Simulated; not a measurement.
What settings do to one calculation: zincblende alloy of BeS and BeSe (2 of 8 S sites exchanged), 16 atoms with displaced atoms

unnamed code (PAW, plane waves), atoms fixed. The base input:

```yaml
crystal:
  lattice:
    - [9.856305, 0.000000, 0.000000]
    - [0.000000, 4.928153, 0.000000]
    - [0.000000, 0.000000, 4.928153]
  atoms:
    - { symbol: Be, position: [0.996110, 0.002190, 0.013187] }
    - { symbol: Be, position: [0.503604, 0.037169, 0.992053] }
    - { symbol: Be, position: [0.249851, 0.501375, 0.005814] }
    - { symbol: Be, position: [0.740174, 0.505740, 0.027627] }
    - { symbol: Be, position: [0.252826, 0.994725, 0.492304] }
    - { symbol: Be, position: [0.755627, 0.982121, 0.515349] }
    - { symbol: Be, position: [0.991378, 0.496383, 0.496558] }
    - { symbol: Be, position: [0.516914, 0.526902, 0.504888] }
    - { symbol: S, position: [0.123268, 0.255084, 0.260201] }
    - { symbol: S, position: [0.377150, 0.743321, 0.261238] }
    - { symbol: S, position: [0.872953, 0.763826, 0.258048] }
    - { symbol: S, position: [0.375012, 0.271240, 0.735997] }
    - { symbol: S, position: [0.870879, 0.258721, 0.748271] }
    - { symbol: S, position: [0.125411, 0.748804, 0.741435] }
    - { symbol: Se, position: [0.633388, 0.248201, 0.257233] }
    - { symbol: Se, position: [0.629891, 0.747361, 0.722925] }
kpoints:
  mp_grid: { grid: [2, 2, 2], shift: [0.5, 0.5, 0.5] }
hamiltonian:
  xc: pbesol
scf:
  occupations: { method: fermi_dirac, width: 0.01 }
output:
  forces: true
  eigenvalues: true
  stress: true
  populations: true
```

Command:

```sh
dft run in.yaml --threads 8 --pin off --max-ram 13300MiB --runs-dir r --events-out ev --progress --plain
```

It converged in 7 iterations and 1 s of wall time on 8 threads of a Platinum 8488C processor, on a host shared with other runs; peak host memory 0.66 GiB; largest force component 3.98 eV/Å, pressure 1.09 GPa. The cutoff was the default, 420 eV. The base isn't a converged reference: it has few k points, and its atoms are unrelaxed. Each run below changes the keys shown and caps the iterations.

| run | changed | ending | iterations | free energy less the base (meV per atom) | rms change of forces (eV/Å) | change of pressure (GPa) | wall time (s, shared host) |
| --- | --- | --- | --- | --- | --- | --- | --- |
| 1 | initial_magnetization 8, max_iter 60 | converged | 14 | 0.0 | 0.000 | 0.00 | 2.2 CPU |
| 2 | mixing algorithm broyden, xc_grid 2 (2 is the default), max_iter 50 | converged | 7 | 0.0 | 0.000 | 0.00 | 1.1 CPU |
| 3 | width 1.0 eV, max_iter 60 | converged | 7 | -137.4 | 0.176 | 1.37 | 1.4 CPU |
| 4 | dispersion rvv10, max_iter 70 | refused | – | – | – | – | – |
| 5 | mixing beta 0.4, max_iter 80 | converged | 7 | 0.0 | 0.000 | 0.00 | 0.8 CPU |
| 6 | initial_magnetization 8, max_iter 50 | converged | 14 | 0.0 | 0.000 | 0.00 | 2.2 CPU |
| 7 | ecutwfc 120 eV, max_iter 70 | converged | 8 | 6268.6 | 0.487 | 3.52 | 0.4 CPU |
| 8 | mixing algorithm anderson, xc_grid 3 (2 is the default), max_iter 60 | converged | 7 | 0.0 | 0.000 | 0.00 | 0.9 CPU |
| 9 | max_iter 4, ecutwfc 240 eV, k points a 1×1×2 mesh centred on Γ | not converged | – | – | – | – | – |
| 10 | ecutwfc 240 eV, mixing algorithm linear, max_iter 60, k points a 2×2×1 mesh centred on Γ | refused | – | – | – | – | – |

Problem. Which changes leave the result alone, and which of the same physical model moves the forces most?

Solution. The forces move by under 0.002 eV/Å in runs 1, 2, 5, 6, 8. Run 7 (ecutwfc 120 eV, max_iter 70) moves them most among the runs with the same functional, charge and dispersion term, by 0.487 eV/Å.

Problem. Why did some runs give no result?

Solution. - run 4: inconsistent input (hamiltonian.dispersion, hamiltonian.xc): `dispersion: rvv10` has no transferable b for PBE exchange — Sabatini et al. (2013) fitted b=6.3 to rPW86, and the PBE refits of Peng & Perdew (2017) are task-dependent (b=6.6 S22 / b=10.0 layered). …
- run 9: did not converge after 4 iterations: dr2 = 1.21e-4 (threshold 1.00e-7), under the density mixer `msr1`, which `scf.mixing.algorithm: auto` chose by the deck's other keys (type `scf.mixing.algorithm: msr1` to keep it);
- run 10: YAML parse error: error: line 31 column 24: unknown variant `linear`, expected one of auto, anderson, broyden, msr1

Hardware used for the timed runs behind this: 8 threads of Intel Xeon Platinum 8488C. The machines were shared, and the program was a development build.
